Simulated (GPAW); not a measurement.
# TePb (Fm-3m) in GPAW: notebook

One crystal, TePb, is run at these levels: BP86+D3(BJ), PBE; tasks: equation of state, one-shot levels of the hybrid HSE06.

All numbers are computed with GPAW 26.7.0; they aren't measurements. Logs are shortened: lines on timing, memory, paths and dates and some standing lists are left out, and cuts for length are marked. The log counts tension as positive stress, the text compression.

## (1) The structure

It takes space group Fm-3m (No. 225, cubic). Conventional cell: a = 6.462 Å, b = 6.462 Å, c = 6.462 Å, α = 90.00°, β = 90.00°, γ = 90.00°. Pb (site symmetry m-3m) has 6 Te at 3.23 Å as nearest neighbours. Te (site symmetry m-3m) has 6 Pb at 3.23 Å as nearest neighbours.

## (2) Equation of state, BP86+D3(BJ)

run.py reads:

```python
import spglib
from ase import Atoms
from ase.calculators.mixing import SumCalculator
from ase.eos import EquationOfState
from ase.io import Trajectory, read
from ase.units import GPa
from dftd3.ase import DFTD3
from gpaw import GPAW, PW, setup_paths

setup_paths.insert(0, '.')

atoms = read('TePb.cif')
cell, positions, numbers = spglib.find_primitive(
    (atoms.cell[:], atoms.get_scaled_positions(), atoms.numbers), symprec=1e-4)
atoms = Atoms(numbers, cell=cell, scaled_positions=positions, pbc=True)

traj = Trajectory('eos.traj', 'w')
volumes, energies = [], []
for x in [0.94, 0.96, 0.98, 1.0, 1.02, 1.04, 1.06]:
    a = atoms.copy()
    a.set_cell(atoms.cell * x**(1 / 3), scale_atoms=True)
    calc = GPAW(mode=PW(600),
                xc='GGA_X_B88+GGA_C_P86',
                kpts={'size': (6, 6, 6), 'gamma': True},
                occupations={'name': 'fermi-dirac', 'width': 0.05},
                nbands=19,
                convergence={'density': 1e-05, 'energy': 1e-05},
                maxiter=150,
                txt=f'eos-{x:.2f}.txt')
    a.calc = SumCalculator([calc, DFTD3(method='bp', damping='d3bj')])
    energies.append(a.get_potential_energy())
    volumes.append(a.get_volume())
    p = -a.get_stress()[:3].mean() / GPa
    calc.write(f'eos-{x:.2f}.gpw')
    traj.write(a)
    print(f'{x:.2f} {volumes[-1]:10.4f} A^3 {energies[-1]:14.6f} eV {p:9.3f} GPa', flush=True)

v0, e0, B = EquationOfState(volumes, energies, eos='birchmurnaghan').fit()
print(f'V0 = {v0:.4f} A^3, E0 = {e0:.6f} eV, B0 = {B / GPa:.2f} GPa')
```

TePb.cif reads:

```cif
data_TePb
_cell_length_a 6.46200000
_cell_length_b 6.46200000
_cell_length_c 6.46200000
_cell_angle_alpha 90.00000000
_cell_angle_beta 90.00000000
_cell_angle_gamma 90.00000000
_space_group_name_H-M_alt 'Fm-3m'
_space_group_name_Hall '-F 4 2 3'
_space_group_IT_number 225
loop_
_space_group_symop_operation_xyz
'x,y,z'
'-x,-y,-z'
'-y,x,z'
'y,-x,-z'
'-x,-y,z'
'x,y,-z'
'y,-x,z'
'-y,x,-z'
'x,-y,-z'
'-x,y,z'
'-y,-x,-z'
'y,x,z'
'-x,y,-z'
'x,-y,z'
'y,x,-z'
'-y,-x,z'
'z,x,y'
'-z,-x,-y'
'z,-y,x'
'-z,y,-x'
'z,-x,-y'
'-z,x,y'
'z,y,-x'
'-z,-y,x'
'-z,x,-y'
'z,-x,y'
'-z,-y,-x'
'z,y,x'
'-z,-x,y'
'z,x,-y'
'-z,y,x'
'z,-y,-x'
'y,z,x'
'-y,-z,-x'
'x,z,-y'
'-x,-z,y'
'-y,z,-x'
'y,-z,x'
'-x,z,y'
'x,-z,-y'
'-y,-z,x'
'y,z,-x'
'-x,-z,-y'
'x,z,y'
'y,-z,-x'
'-y,z,x'
'x,-z,y'
'-x,z,-y'
'x,y+1/2,z+1/2'
'-x,-y+1/2,-z+1/2'
'-y,x+1/2,z+1/2'
[... 62 lines left out ...]
'-z+1/2,-x,-y+1/2'
'z+1/2,-y,x+1/2'
'-z+1/2,y,-x+1/2'
'z+1/2,-x,-y+1/2'
'-z+1/2,x,y+1/2'
'z+1/2,y,-x+1/2'
'-z+1/2,-y,x+1/2'
'-z+1/2,x,-y+1/2'
'z+1/2,-x,y+1/2'
'-z+1/2,-y,-x+1/2'
'z+1/2,y,x+1/2'
'-z+1/2,-x,y+1/2'
'z+1/2,x,-y+1/2'
'-z+1/2,y,x+1/2'
'z+1/2,-y,-x+1/2'
'y+1/2,z,x+1/2'
'-y+1/2,-z,-x+1/2'
'x+1/2,z,-y+1/2'
'-x+1/2,-z,y+1/2'
'-y+1/2,z,-x+1/2'
'y+1/2,-z,x+1/2'
'-x+1/2,z,y+1/2'
'x+1/2,-z,-y+1/2'
'-y+1/2,-z,x+1/2'
'y+1/2,z,-x+1/2'
'-x+1/2,-z,-y+1/2'
'x+1/2,z,y+1/2'
'y+1/2,-z,-x+1/2'
'-y+1/2,z,x+1/2'
'x+1/2,-z,y+1/2'
'-x+1/2,z,-y+1/2'
'x+1/2,y+1/2,z'
'-x+1/2,-y+1/2,-z'
'-y+1/2,x+1/2,z'
'y+1/2,-x+1/2,-z'
'-x+1/2,-y+1/2,z'
'x+1/2,y+1/2,-z'
'y+1/2,-x+1/2,z'
'-y+1/2,x+1/2,-z'
'x+1/2,-y+1/2,-z'
'-x+1/2,y+1/2,z'
'-y+1/2,-x+1/2,-z'
'y+1/2,x+1/2,z'
'-x+1/2,y+1/2,-z'
'x+1/2,-y+1/2,z'
'y+1/2,x+1/2,-z'
'-y+1/2,-x+1/2,z'
'z+1/2,x+1/2,y'
'-z+1/2,-x+1/2,-y'
'z+1/2,-y+1/2,x'
'-z+1/2,y+1/2,-x'
'z+1/2,-x+1/2,-y'
'-z+1/2,x+1/2,y'
'z+1/2,y+1/2,-x'
'-z+1/2,-y+1/2,x'
'-z+1/2,x+1/2,-y'
'z+1/2,-x+1/2,y'
'-z+1/2,-y+1/2,-x'
'z+1/2,y+1/2,x'
'-z+1/2,-x+1/2,y'
'z+1/2,x+1/2,-y'
'-z+1/2,y+1/2,x'
'z+1/2,-y+1/2,-x'
'y+1/2,z+1/2,x'
'-y+1/2,-z+1/2,-x'
'x+1/2,z+1/2,-y'
'-x+1/2,-z+1/2,y'
'-y+1/2,z+1/2,-x'
'y+1/2,-z+1/2,x'
'-x+1/2,z+1/2,y'
'x+1/2,-z+1/2,-y'
'-y+1/2,-z+1/2,x'
'y+1/2,z+1/2,-x'
'-x+1/2,-z+1/2,-y'
'x+1/2,z+1/2,y'
'y+1/2,-z+1/2,-x'
'-y+1/2,z+1/2,x'
'x+1/2,-z+1/2,y'
'-x+1/2,z+1/2,-y'
loop_
_atom_site_label
_atom_site_type_symbol
_atom_site_symmetry_multiplicity
_atom_site_Wyckoff_symbol
_atom_site_fract_x
_atom_site_fract_y
_atom_site_fract_z
_atom_site_occupancy
Pb1 Pb 4 a 0.0000000000 0.0000000000 0.0000000000 1
Te1 Te 4 b 0.5000000000 0.0000000000 0.0000000000 1
```

Potentials or basis: PAW data sets generated in the run's folder for this functional, pw.

Launch:

```bash
$ gpaw-setup -f GGA_X_B88+GGA_C_P86 Pb Te
$ OMP_NUM_THREADS=1 python run.py
```

The log of the run:

```text
__  _  _
 | _ |_)|_||  |
 |__||  | ||/\| - 26.7.0

Input parameters:
  mode=PW(ecut=600.0),
  convergence={'density': 1e-05, 'energy': 1e-05},
  kpts=MonkhorstPack(size=(6, 6, 6), gamma=True),
  maxiter=150,
  nbands=19,
  occupations=Occupations(name='fermi-dirac', width=0.05),
  xc=XC(name='GGA_X_B88+GGA_C_P86')

Diagonalizing LCAO Hamiltonian
Converting LCAO to pw mode

                 Te

       Pb

Atoms  # Å, Bohr magnetons
|   | symbol |        x |        y |        z |    initial magnetic moments |
|---|--------|----------|----------|----------|-----------------------------|
| 0 |     Pb | 0.000000 | 0.000000 | 0.000000 | ( 0.0000,  0.0000,  0.0000) |
| 1 |     Te | 3.165043 | 3.165043 | 3.165043 | ( 0.0000,  0.0000,  0.0000) |

Unit cell  # Å
| periodic |        x |        y |        z |  lengths |    angles |
|----------|----------|----------|----------|----------|-----------|
|      yes | 0.000000 | 3.165043 | 3.165043 | 4.476046 | 60.000000 |
|      yes | 3.165043 | 0.000000 | 3.165043 | 4.476046 | 60.000000 |
|      yes | 3.165043 | 3.165043 | 0.000000 | 4.476046 | 60.000000 |

Number of symmetries: 48
Symmetry operations  # r_c * U_cc + t_c -> r_c
|    | kind |            matrix            |
|----|------|------------------------------|
|  0 |  σ   |  1, 0, 0,  1, 0,-1,  1,-1, 0 |
|  1 |  C2  |  1, 0, 0,  1,-1, 0,  1, 0,-1 |
|  2 |  E   |  1, 0, 0,  0, 1, 0,  0, 0, 1 |
|  3 |  σ   |  1, 0, 0,  0, 0, 1,  0, 1, 0 |
|  4 |  C4  |  1, 0,-1,  1, 0, 0,  1,-1, 0 |
|  5 |  S6  |  1, 0,-1,  1,-1, 0,  1, 0, 0 |
|  6 |  σ   |  1, 0,-1,  0, 1,-1,  0, 0,-1 |
|  7 |  C3  |  1, 0,-1,  0, 0,-1,  0, 1,-1 |
|  8 |  S6  |  1,-1, 0,  1, 0, 0,  1, 0,-1 |
|  9 |  C4  |  1,-1, 0,  1, 0,-1,  1, 0, 0 |
| 10 |  C3  |  1,-1, 0,  0,-1, 1,  0,-1, 0 |
| 11 |  σ   |  1,-1, 0,  0,-1, 0,  0,-1, 1 |
| 12 |  σ   |  0, 1, 0,  1, 0, 0,  0, 0, 1 |
| 13 |  C4  |  0, 1, 0,  0, 1,-1, -1, 1, 0 |
| 14 |  C3  |  0, 1, 0,  0, 0, 1,  1, 0, 0 |
| 15 |  S6  |  0, 1, 0, -1, 1, 0,  0, 1,-1 |
| 16 |  C2  |  0, 1,-1,  1, 0,-1,  0, 0,-1 |
| 17 |  σ   |  0, 1,-1,  0, 1, 0, -1, 1, 0 |
| 18 |  S4  |  0, 1,-1,  0, 0,-1,  1, 0,-1 |
| 19 |  C4  |  0, 1,-1, -1, 1, 0,  0, 1, 0 |
| 20 |  C3  |  0, 0, 1,  1, 0, 0,  0, 1, 0 |
| 21 |  σ   |  0, 0, 1,  0, 1, 0,  1, 0, 0 |
| 22 |  S6  |  0, 0, 1,  0,-1, 1, -1, 0, 1 |
| 23 |  C4  |  0, 0, 1, -1, 0, 1,  0,-1, 1 |
| 24 |  S4  |  0, 0,-1,  1, 0,-1,  0, 1,-1 |
| 25 |  C3  |  0, 0,-1,  0, 1,-1,  1, 0,-1 |
| 26 |  C2  |  0, 0,-1,  0,-1, 0, -1, 0, 0 |
| 27 |  S6  |  0, 0,-1, -1, 0, 0,  0,-1, 0 |
| 28 |  S4  |  0,-1, 1,  1,-1, 0,  0,-1, 0 |
| 29 |  C4  |  0,-1, 1,  0, 0, 1, -1, 0, 1 |
| 30 |  C2  |  0,-1, 1,  0,-1, 0,  1,-1, 0 |
| 31 |  σ   |  0,-1, 1, -1, 0, 1,  0, 0, 1 |
| 32 |  C3  |  0,-1, 0,  1,-1, 0,  0,-1, 1 |
| 33 |  S6  |  0,-1, 0,  0, 0,-1, -1, 0, 0 |
| 34 |  S4  |  0,-1, 0,  0,-1, 1,  1,-1, 0 |
| 35 |  C2  |  0,-1, 0, -1, 0, 0,  0, 0,-1 |
| 36 |  C2  | -1, 1, 0,  0, 1, 0,  0, 1,-1 |
| 37 |  S6  | -1, 1, 0,  0, 1,-1,  0, 1, 0 |
| 38 |  S4  | -1, 1, 0, -1, 0, 1, -1, 0, 0 |
| 39 |  C3  | -1, 1, 0, -1, 0, 0, -1, 0, 1 |
| 40 |  S6  | -1, 0, 1,  0, 0, 1,  0,-1, 1 |
| 41 |  C2  | -1, 0, 1,  0,-1, 1,  0, 0, 1 |
| 42 |  C3  | -1, 0, 1, -1, 1, 0, -1, 0, 0 |
| 43 |  S4  | -1, 0, 1, -1, 0, 0, -1, 1, 0 |
| 44 |  C2  | -1, 0, 0,  0, 0,-1,  0,-1, 0 |
| 45 |  i   | -1, 0, 0,  0,-1, 0,  0, 0,-1 |
| 46 |  σ   | -1, 0, 0, -1, 1, 0, -1, 0, 1 |
| 47 |  C2  | -1, 0, 0, -1, 0, 1, -1, 1, 0 |

BZ-sampling:
  Number of BZ points: 216
  Number of IBZ points: 16

  Monkhorst-Pack size: [6, 6, 6]
  Monkhorst-Pack shift: [0.08333333333333333, 0.08333333333333333, 0.08333333333333333]

K-points  # in reciprocal-cell coordinates
|     |                                coordinates |     weight |
|-----|--------------------------------------------|------------|
|   0 | (  0.00000000,   0.00000000,   0.00000000) | 0.00462963 |
|   1 | (  0.16666667,   0.16666667,   0.00000000) | 0.02777778 |
|   2 | (  0.16666667,   0.16666667,   0.16666667) | 0.03703704 |
|   3 | (  0.33333333,   0.16666667,   0.16666667) | 0.05555556 |
|   4 | (  0.33333333,   0.33333333,  -0.33333333) | 0.05555556 |
|   5 | (  0.33333333,   0.33333333,   0.00000000) | 0.02777778 |
|   6 | (  0.33333333,   0.33333333,   0.16666667) | 0.11111111 |
|   7 | (  0.33333333,   0.33333333,   0.33333333) | 0.03703704 |
|   8 | (  0.50000000,   0.33333333,  -0.33333333) | 0.11111111 |
|   9 | (  0.50000000,   0.33333333,  -0.16666667) | 0.05555556 |
| ... |                                            |            |
|  15 | (  0.50000000,   0.50000000,   0.50000000) | 0.01851852 |

Plane wave coefficients: 2138
Cutoff: 600.0 eV

Spin-components: 1 (collinear spins)
Bands:           19
Projectors:      11
Spin-degeneracy: 2
Datatype:        complex128

Parallelization:
  kpt:    1
  domain: 1
  band:   1

Density:
  Valence electrons: 20.0
  Components: 1
  Grid points: [27 27 27]
  Charge: 0.0  # |e|

Potential:
  Grid points: [27 27 27]

species:
  Pb:
    name:    Lead
    Z:       82.0
    valence: 14
    core:    68
    charge:  0.0  # [|e|]
    compensation charges:
      type: gauss
      rc: 0.38  # [Å]
      lmax: 2
    cutoffs:
      filter: 2.36  # [Å]
      core: 2.43  # [Å]
    projectors
    | kind |    occ | energy [eV] | rcut [Å] |
    |------|--------|-------------|----------|
    |   6s |  2.000 |     -12.131 |    1.259 |
    |   6p |  2.000 |      -3.665 |    1.275 |
    |   5d | 10.000 |     -21.299 |    1.217 |
    |    s |        |      15.080 |    1.259 |
    |    p |        |      23.546 |    1.275 |
    |    d |        |       5.913 |    1.217 |

    Using partial waves for Pb as LCAO basis

  Te:
    name:    Tellurium
    Z:       52.0
    valence: 6
    core:    46
    charge:  0.0  # [|e|]
    compensation charges:
      type: gauss
      rc: 0.36  # [Å]
      lmax: 2
    cutoffs:
      filter: 2.09  # [Å]
      core: 3.17  # [Å]
    projectors
    | kind |    occ | energy [eV] | rcut [Å] |
    |------|--------|-------------|----------|
    |   5s |  2.000 |     -15.234 |    1.180 |
    |   5p |  4.000 |      -6.076 |    1.196 |
    |    s |        |      11.978 |    1.180 |
    |    p |        |      21.136 |    1.196 |
    |    d |        |       0.000 |    1.238 |

    Using partial waves for Te as LCAO basis

Reference energy: -752160.712906  # eV

eigensolver:
  PPCG
  Converge bands: occupied
  niter=2

density mixing:
  MSR1-Mixer
  Pratt-step length: 0.05
  Maximum mixing coefficient: 0.75
  Old densities: 10
  SVD Regularization: 0.005
  Good broyden scale: 1.0
  Trust region scale: 1.0
  Backstep threshold: 4.0
  History deletion threshold: 6.0
  Fourier metric: weight=20.0, sigma=0.015

occupation numbers:
  Fermi-Dirac:
    width: 0.0500  # eV

poisson solver:
  ecut: 4800.0  # eV

xc functional:
  name: GGA_X_B88+GGA_C_P86 with 2 nearest neighbor stencil

convergence criteria:
- Maximum integral of absolute [dens]ity change: 1e-05 electrons / valence electron
- Maximum [total energy] change in last 3 cyles: 1e-05 eV / valence electron
- Maximum integral of absolute [eigenst]ate change: 4e-08 eV^2 / valence electron
maximum number of iterations: 150

SCF iterations
|iter     | |      energy | eigst |  dens |
|---------|-|-------------|-------|-------|
|iter:   1| |   -7.547860 | -0.11 |       |
|iter:   2| |   -7.529846 | -2.02 | -1.37 |
|iter:   3| |   -7.452971 | -2.21 | -1.41 |
|iter:   4| |   -7.454122 | -3.80 | -2.02 |
|iter:   5| |   -7.454378 | -4.42 | -2.46 |
|iter:   6| |   -7.454386 | -5.87 | -3.42 |
|iter:   7| |   -7.454388c| -6.66 | -3.83 |
|iter:   8| |   -7.454388c| -7.79c| -4.77 |
|iter:   9| |   -7.454388c| -7.86c| -5.40c|

Converged in 9 steps
Energy contributions relative to reference atoms: (reference = -752160.712906)

Energy contributions:
  Kinetic:          26.680155
  Coulomb:         -25.872558
  Zero:              0.176007
  External:          0.000000
  Xc:               -8.437952
  Entropy:          -0.000081
  Spinorbit:         0.000000
  ----------------------------
  Free energy:      -7.454428
  Extrapolated:     -7.454388

dipole moment: (-26.814705, -26.814705, -26.814705)  # |e|*Ang

Fermi level: 6.732
Eigenvalues  # (at kpt = [0.000, 0.000, 0.000])
| band index |      eig [eV] | occ [0-2] |
|------------|---------------|-----------|
|          0 |       -10.444 |     2.000 |
|        ... |               |           |
|          2 |       -10.423 |     2.000 |
|          3 |       -10.423 |     2.000 |
|          4 |       -10.423 |     2.000 |
|          5 |        -6.152 |     2.000 |
|          6 |         0.945 |     2.000 |
|          7 |         4.788 |     2.000 |
[... 9 lines left out ...]
|         17 |        14.417 |     0.000 |
|         18 |        14.551 |     0.000 |

Gap: 0.574 eV
Transition (v -> c):
  (s=0, k=15, n=9, [0.50, 0.50, 0.50]) -> (s=0, k=15, n=10, [0.50, 0.50, 0.50])
No difference between direct/indirect transitions

Stress tensor  # eV/Ang^3
|         x |         y |         z |
|-----------|-----------|-----------|
| -0.034954 | -0.000000 |  0.000000 |
| -0.000000 | -0.034954 |  0.000000 |
|  0.000000 |  0.000000 | -0.034954 |

# Writing to eos-0.94.gpw (mode='')
```

Run time: 80 s. Hardware: 1 thread of Intel Xeon Platinum 8488C (Sapphire Rapids), shared host; peak memory 0.27 GiB.

What came out:

```
Equilibrium volume : 31.80 Å³/atom (rough: see the caveat)
Bulk modulus       : 61 GPa (rough)
```

Energy against volume, from the lowest point:
```
volume (Å³/atom)  energy (meV/atom)
          31.706               0.00
          32.380               2.07
          33.055               8.31
          33.730              18.19
          34.404              31.24
          35.079              46.74
          35.753              63.28
```

Caveat: the fit is doubtful: noisy points or a state that changes with volume; the minimum lies near or beyond the end of the volumes run. The run has no spin-orbit coupling, so splittings on Pb, Te are missing.

(Continued in part 2 of 2.)
